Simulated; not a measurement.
**LaCoO3: how the settings move a single-point run**

Question: which choices in the input matter for LaCoO3?

Computed with an electronic-structure code (reference: DFT, PBEsol, plane waves, PAW, unless a step's input says otherwise).

3 further runs of the same task are left out: 3 that didn't finish.

### 1 The starting structure

Symmetry: Pm-3m, No. 221, cubic system. The conventional cell has a = 3.790 Å, b = 3.790 Å, c = 3.790 Å, α = 90.00°, β = 90.00°, γ = 90.00°. Around La (site symmetry m-3m) lie 12 O at 2.68 Å. Co (site symmetry m-3m) has 6 O at 1.89 Å as nearest neighbours. O (site symmetry 4/mmm) has 2 Co at 1.89 Å and 4 La at 2.68 Å as nearest neighbours.

Coordinates:

```
La Co O
1.0
     3.78961    0.00000    0.00000
     0.00000    3.78961    0.00000
     0.00000    0.00000    3.78961
La Co O
1 1 3
Direct
  0.50000 0.50000 0.50000
  0.00000 0.00000 0.00000
  0.50000 0.00000 0.00000
  0.00000 0.50000 0.00000
  0.00000 0.00000 0.50000
```

### 2 Baseline

Input file input.yaml:

```yaml
crystal:
  lattice:
    - [3.7896059001, 0.0, 0.0]
    - [0.0, 3.7896059001, 0.0]
    - [0.0, 0.0, 3.7896059001]
  atoms:
    - { symbol: La, position: [0.5, 0.5, 0.5] }
    - { symbol: Co, position: [0.0, 0.0, 0.0] }
    - { symbol: O, position: [0.5, 0.0, 0.0] }
    - { symbol: O, position: [0.0, 0.5, 0.0] }
    - { symbol: O, position: [0.0, 0.0, 0.5] }
kpoints:
  mp_grid: { grid: [4, 4, 4] }
hamiltonian:
  xc: pbesol
scf:
  occupations: { method: fermi_dirac, width: 0.02 }
  n_extra_bands: 5
output:
  forces: true
  stress: true
  eigenvalues: true
  write_density: true
  write_potential: true
  elf: true
  volumetric_format: npy
```

Command:

```
> dft run input.yaml --threads 4 --pin off --max-ram 4608MiB --backend cpu --events-out ev --progress --plain --runs-dir out
```

Excerpt of the output:

```text
[...]
Basis set: ecut = 420 eV, 1045 PW (Γ), exchange–correlation on 54×54×54 points (8 copies of the dense FFT grid, shifted against one another)
[...]
k-points: 10 of 64
[...]
SCF iter   1: F=—  HF=-12940.572389 eV  |F-HF|=—  |Δ(HF+E_count)|=         —  Δρ=2.07e-2  dr2=1.97e-1  ethr=1.77e-3  ⟨swp⟩=4.2  Hψ=1074  notcnv=0
preconditioner: auto → Kerker (q_TF=auto, 2.653 Å⁻¹)  [metal: Δε(μ)=0.028 eV  Ē_g=10.200 eV  σ=0.020 eV  W_gap=0.34  n_scr=18 (ndim 8)  ℏωp=30.2 eV  f_vac=0.000  D(μ)=8.86/eV (n_scr^D=146)]
SCF iter   2: F=—  HF=-12940.526641 eV  |F-HF|=—  |Δ(HF+E_count)|=   4.57e-2  Δρ=5.75e-3  dr2=1.59e-2  ethr=4.28e-4  ⟨swp⟩=2.0  Hψ=549  notcnv=0  defer=3
[...]
SCF iter   6: F=—  HF=-12940.524267 eV  |F-HF|=—  |Δ(HF+E_count)|=   2.85e-6  Δρ=3.76e-5  dr2=1.03e-6  ethr=1.21e-8  ⟨swp⟩=2.4  Hψ=487  notcnv=0  defer=3
SCF iter   7: F=-12940.524267 eV  HF=-12940.524267 eV  |F-HF|=3.96e-8  |Δ(HF+E_count)|=   6.46e-8  Δρ=8.82e-6  dr2=6.55e-8  ethr=2.17e-10  ⟨swp⟩=9.3  Hψ=2004  notcnv=0
[...]
SCF converged after 7 iterations
Free energy (F): -12940.524267 eV
[...]
E sigma→0 (E₀):  -12940.518268 eV
[...]
Fermi energy:    14.141921 eV
[...]
  P = ⅓ Tr σ = -4.5172 GPa (-45.172 kbar)
[...]
```

Wall time 1.4 s (4 threads of Arm Neoverse N1, shared host); peak memory 0.36 GiB.

### 3 Changing settings: occupations.method gaussian, occupations.width 0.5

input.yaml, as its differences from that of step 2:

```diff
@@ -16,3 +16,3 @@
 scf:
-  occupations: { method: fermi_dirac, width: 0.02 }
+  occupations: { method: gaussian, width: 0.5 }
   n_extra_bands: 5
@@ -22,5 +22 @@
   eigenvalues: true
-  write_density: true
-  write_potential: true
-  elf: true
-  volumetric_format: npy
```

Command:

```
> dft run input.yaml --threads 4 --pin off --max-ram 4608MiB --backend cpu --events-out ev --progress --plain --runs-dir out
```

Log (excerpt; [...] marks lines left out):

```text
Warning: RAYON_NUM_THREADS=4 ignored (pool sized by the plan → 4); use --threads N
scf.n_extra_bands = 5 over 23 filled bands (N_el = 46.0): the run solves 28 bands
[...]
Pseudopotentials: kind: paw
Pseudopotential: La, paw, valence charge 11, recommended cutoff 420 eV (normal), La.paw
Pseudopotential: Co, paw, valence charge 17, recommended cutoff 420 eV (normal), Co.paw
Pseudopotential: O, paw, valence charge 6, recommended cutoff 420 eV (normal), O.paw
Functional definition: PBEsol
[...]
Crystal: 5 atoms, lattice volume = 54.423 Å³
Basis set: ecut = 420 eV, 1045 PW (Γ), exchange–correlation on 54×54×54 points (8 copies of the dense FFT grid, shifted against one another)
Bands: 28, of which v1, the nominal top of the filled ones, is band 23 counted from 1 (22 counted from 0)
Symmetry: 48 space group operations
Space group: Pm-3m (ITA 221), of the structure as read, at distance tolerance 3.8e-5 Å
k-points: 10 of 64
[...]
SCF iter   1: F=—  HF=-12940.872115 eV  |F-HF|=—  |Δ(HF+E_count)|=         —  Δρ=2.50e-2  dr2=2.44e-1  ethr=1.77e-3  ⟨swp⟩=3.6  Hψ=1028  notcnv=0
[...]
SCF iter   7: F=-12940.818186 eV  HF=-12940.818186 eV  |F-HF|=5.91e-8  |Δ(HF+E_count)|=   7.48e-8  Δρ=1.07e-5  dr2=8.60e-8  ethr=2.17e-10  ⟨swp⟩=7.3  Hψ=1258  notcnv=0
[...]
SCF converged after 7 iterations
Free energy (F): -12940.818186 eV
[...]
E sigma→0 (E₀):  -12940.585497 eV
Entropy (-TS):   -0.465379 eV (-93.076 meV/atom)
Fermi energy:    14.325215 eV
[...]
--- Forces (eV/Å), atoms counted from 1 ---
  atom   1  La     0.00000000     0.00000000    -0.00000000
  atom   2  Co     0.00000000     0.00000000     0.00000000
  atom   3  O     -0.00000000    -0.00000000    -0.00000000
  atom   4  O      0.00000000    -0.00000000    -0.00000000
  atom   5  O      0.00000000    -0.00000000    -0.00000000
[...]
--- Stress (GPa, compression-positive) ---
       -2.559643      -0.000000       0.000000
        0.000000      -2.559643      -0.000000
        0.000000      -0.000000      -2.559643
  P = ⅓ Tr σ = -2.5596 GPa (-25.596 kbar)
--- Band table (eV; the first three rows and the last of 10) ---
[...]
```

It took 1.1 s on 4 threads of Arm Neoverse N1, shared host; peak memory 0.35 GiB.

Changing the smearing moves the energy by -13.4 meV/atom (σ→0 values), and the pressure goes from -4.5 to -2.6 GPa.

### 4 Variant: occupations.method cold, occupations.width 0.001

input.yaml, as its differences from that of step 2:

```diff
@@ -16,3 +16,3 @@
 scf:
-  occupations: { method: fermi_dirac, width: 0.02 }
+  occupations: { method: cold, width: 0.001 }
   n_extra_bands: 5
@@ -22,5 +22 @@
   eigenvalues: true
-  write_density: true
-  write_potential: true
-  elf: true
-  volumetric_format: npy
```

Command:

```
> dft run input.yaml --threads 4 --pin off --max-ram 4608MiB --backend cpu --events-out ev --progress --plain --runs-dir out
```

Log (excerpt; [...] marks lines left out):

```text
Warning: RAYON_NUM_THREADS=4 ignored (pool sized by the plan → 4); use --threads N
scf.n_extra_bands = 5 over 23 filled bands (N_el = 46.0): the run solves 28 bands
[...]
[... 5 set-up lines as earlier in the session ...]
[...]
Crystal: 5 atoms, lattice volume = 54.423 Å³
Basis set: ecut = 420 eV, 1045 PW (Γ), exchange–correlation on 54×54×54 points (8 copies of the dense FFT grid, shifted against one another)
Bands: 28, of which v1, the nominal top of the filled ones, is band 23 counted from 1 (22 counted from 0)
[... 2 set-up lines as earlier in the session ...]
[...]
SCF converged after 7 iterations
Stability not checked: this state was not tested for a lower state beside it, because cold or Methfessel-Paxton smearing, or corrected tetrahedra, fill the levels in a way that the test cannot read (fill_not_monotonic; see scf.lower_state_search)
Free energy (F): -12940.514994 eV
[...]
E sigma→0 (E₀):  -12940.514973 eV
Entropy (-TS):   -0.000063 eV (-0.013 meV/atom)
Fermi energy:    14.142753 eV
[...]
--- Forces (eV/Å), atoms counted from 1 ---
  atom   1  La     0.00000000    -0.00000000    -0.00000000
  atom   2  Co    -0.00000000    -0.00000000    -0.00000000
  atom   3  O      0.00000000    -0.00000000     0.00000000
  atom   4  O      0.00000000     0.00000000     0.00000000
  atom   5  O      0.00000000     0.00000000    -0.00000000
[...]
--- Stress (GPa, compression-positive) ---
       -4.764572       0.000000       0.000000
        0.000000      -4.764572       0.000000
        0.000000       0.000000      -4.764572
  P = ⅓ Tr σ = -4.7646 GPa (-47.646 kbar)
--- Band table (eV; the first three rows and the last of 10) ---
[...]
```

It took 1.1 s on 4 threads of Arm Neoverse N1, shared host; peak memory 0.35 GiB.

Changing the smearing moves the energy by +0.7 meV/atom (σ→0 values).

### 5 Changing settings: n_extra_bands 24

input.yaml, as its differences from that of step 2:

```diff
@@ -17,3 +17,3 @@
   occupations: { method: fermi_dirac, width: 0.02 }
-  n_extra_bands: 5
+  n_extra_bands: 24
 output:
@@ -22,5 +22 @@
   eigenvalues: true
-  write_density: true
-  write_potential: true
-  elf: true
-  volumetric_format: npy
```

Command:

```
> dft run input.yaml --threads 4 --pin off --max-ram 4608MiB --backend cpu --events-out ev --progress --plain --runs-dir out
```

Log (excerpt; [...] marks lines left out):

```text
Warning: RAYON_NUM_THREADS=4 ignored (pool sized by the plan → 4); use --threads N
scf.n_extra_bands = 24 over 23 filled bands (N_el = 46.0): the run solves 47 bands
[...]
[... 5 set-up lines as earlier in the session ...]
[...]
Crystal: 5 atoms, lattice volume = 54.423 Å³
Basis set: ecut = 420 eV, 1045 PW (Γ), exchange–correlation on 54×54×54 points (8 copies of the dense FFT grid, shifted against one another)
Bands: 47, of which v1, the nominal top of the filled ones, is band 23 counted from 1 (22 counted from 0)
[... 2 set-up lines as earlier in the session ...]
[...]
SCF iter   7: F=-12940.524267 eV  HF=-12940.524267 eV  |F-HF|=6.20e-9  |Δ(HF+E_count)|=   4.09e-7  Δρ=8.83e-6  dr2=2.63e-8  ethr=2.17e-10  ⟨swp⟩=9.5  Hψ=2688  notcnv=0
[...]
SCF converged after 7 iterations
Free energy (F): -12940.524267 eV
[...]
E sigma→0 (E₀):  -12940.518268 eV
Entropy (-TS):   -0.011998 eV (-2.400 meV/atom)
Fermi energy:    14.141812 eV
[...]
--- Forces (eV/Å), atoms counted from 1 ---
  atom   1  La     0.00000000     0.00000000     0.00000000
  atom   2  Co    -0.00000000    -0.00000000    -0.00000000
  atom   3  O      0.00000000    -0.00000000     0.00000000
  atom   4  O      0.00000000     0.00000000     0.00000000
  atom   5  O      0.00000000     0.00000000    -0.00000000
[...]
--- Stress (GPa, compression-positive) ---
       -4.516785       0.000000       0.000000
        0.000000      -4.516785       0.000000
        0.000000       0.000000      -4.516785
  P = ⅓ Tr σ = -4.5168 GPa (-45.168 kbar)
--- Band table (eV; the first three rows and the last of 10) ---
[...]
```

Run time: 1.3 s. Hardware: 4 threads of Arm Neoverse N1, shared host; peak memory 0.35 GiB.

Energy and cycle count are those of the reference, so the change (band count) left the result and the number of cycles as they were.

### 6 Changing settings: mixing.ndim 1

input.yaml, as its differences from that of step 2:

```diff
@@ -18,2 +18,4 @@
   n_extra_bands: 5
+  mixing: { ndim: 1 }
+  max_iter: 64
 output:
@@ -22,5 +24 @@
   eigenvalues: true
-  write_density: true
-  write_potential: true
-  elf: true
-  volumetric_format: npy
```

Command:

```
> dft run input.yaml --threads 4 --pin off --max-ram 4608MiB --backend cpu --events-out ev --progress --plain --runs-dir out
```

Log (excerpt; [...] marks lines left out):

```text
Warning: RAYON_NUM_THREADS=4 ignored (pool sized by the plan → 4); use --threads N
scf.n_extra_bands = 5 over 23 filled bands (N_el = 46.0): the run solves 28 bands
[...]
[... 5 set-up lines as earlier in the session ...]
[...]
Crystal: 5 atoms, lattice volume = 54.423 Å³
Basis set: ecut = 420 eV, 1045 PW (Γ), exchange–correlation on 54×54×54 points (8 copies of the dense FFT grid, shifted against one another)
Bands: 28, of which v1, the nominal top of the filled ones, is band 23 counted from 1 (22 counted from 0)
[... 2 set-up lines as earlier in the session ...]
[...]
SCF iter  19: F=-12940.524267 eV  HF=-12940.524267 eV  |F-HF|=3.62e-10  |Δ(HF+E_count)|=   1.48e-9  Δρ=3.20e-6  dr2=7.36e-9  ethr=2.94e-11  ⟨swp⟩=3.7  Hψ=828  notcnv=0
[...]
SCF converged after 19 iterations
Free energy (F): -12940.524267 eV
[...]
E sigma→0 (E₀):  -12940.518268 eV
Entropy (-TS):   -0.011998 eV (-2.400 meV/atom)
Fermi energy:    14.141797 eV
[...]
--- Forces (eV/Å), atoms counted from 1 ---
  atom   1  La     0.00000000     0.00000000     0.00000000
  atom   2  Co     0.00000000     0.00000000    -0.00000000
  atom   3  O     -0.00000000    -0.00000000    -0.00000000
  atom   4  O      0.00000000    -0.00000000    -0.00000000
  atom   5  O      0.00000000     0.00000000    -0.00000000
[...]
--- Stress (GPa, compression-positive) ---
       -4.516841       0.000000       0.000000
        0.000000      -4.516841       0.000000
        0.000000       0.000000      -4.516841
  P = ⅓ Tr σ = -4.5168 GPa (-45.168 kbar)
--- Band table (eV; the first three rows and the last of 10) ---
[...]
```

Wall time 1.4 s (4 threads of Arm Neoverse N1, shared host); peak memory 0.35 GiB.

With the changed mixing the energy agrees within 0.5 meV/atom.

### 7 Side by side

| run | ending | energy change | pressure (GPa) | gap (eV) | force (eV/Å) | cycles | time |
| --- | --- | --- | --- | --- | --- | --- | --- |
| reference | converged | 0 | -4.5 | 0.00 | 0.00 | 7 | 1.4 s |
| 1: occupations.method gaussian, occupations.width 0.5 | converged | -13.4 meV/atom (σ→0) | -2.6 | 0.00 | 0.00 | 7 | 1.1 s |
| 2: occupations.method cold, occupations.width 0.001 | converged | +0.7 meV/atom (σ→0) | -4.8 | 0.00 | 0.00 | 7 | 1.1 s |
| 3: n_extra_bands 24 | converged | 0.0 meV/atom | -4.5 | 0.00 | 0.00 | 7 | 1.3 s |
| 4: mixing.ndim 1 | converged | 0.0 meV/atom | -4.5 | 0.00 | 0.00 | 19 | 1.4 s |

Times don't compare one to one where runs were asked for different outputs or read a saved state (see the inputs); cycles may leave out searches for a lower state.

Residual by cycle in the longest SCF loop of each run; runs are numbered as in the table. The quantity is the density residual dr2, in eV.

| cycle | reference | run 1 | run 2 | run 3 | run 4 |
| --- | --- | --- | --- | --- | --- |
| 1 | 0.197 | 0.244 | 0.2 | 0.197 | 0.197 |
| 3 | 0.00144 | 0.00184 | 0.00122 | 0.00126 | 0.00308 |
| 4 | 9.9e-5 | 2.9e-4 | 5.5e-5 | 1.6e-4 | 8.8e-4 |
| 6 | 1.0e-6 | 2.4e-7 | 1.8e-7 | 2.4e-6 | 1.1e-4 |
| 8 | - | - | - | - | 1.8e-5 |
| 9 | - | - | - | - | 7.8e-6 |
| 11 | - | - | - | - | 1.6e-6 |
| 12 | - | - | - | - | 7.4e-7 |
| 14 | - | - | - | - | 1.8e-7 |
| 16 | - | - | - | - | 4.7e-8 |
| 17 | - | - | - | - | 2.5e-8 |
| 19 | - | - | - | - | 7.4e-9 |

**Reading.** The reference has no spin polarisation; with Co present, a magnetic state may lie lower.
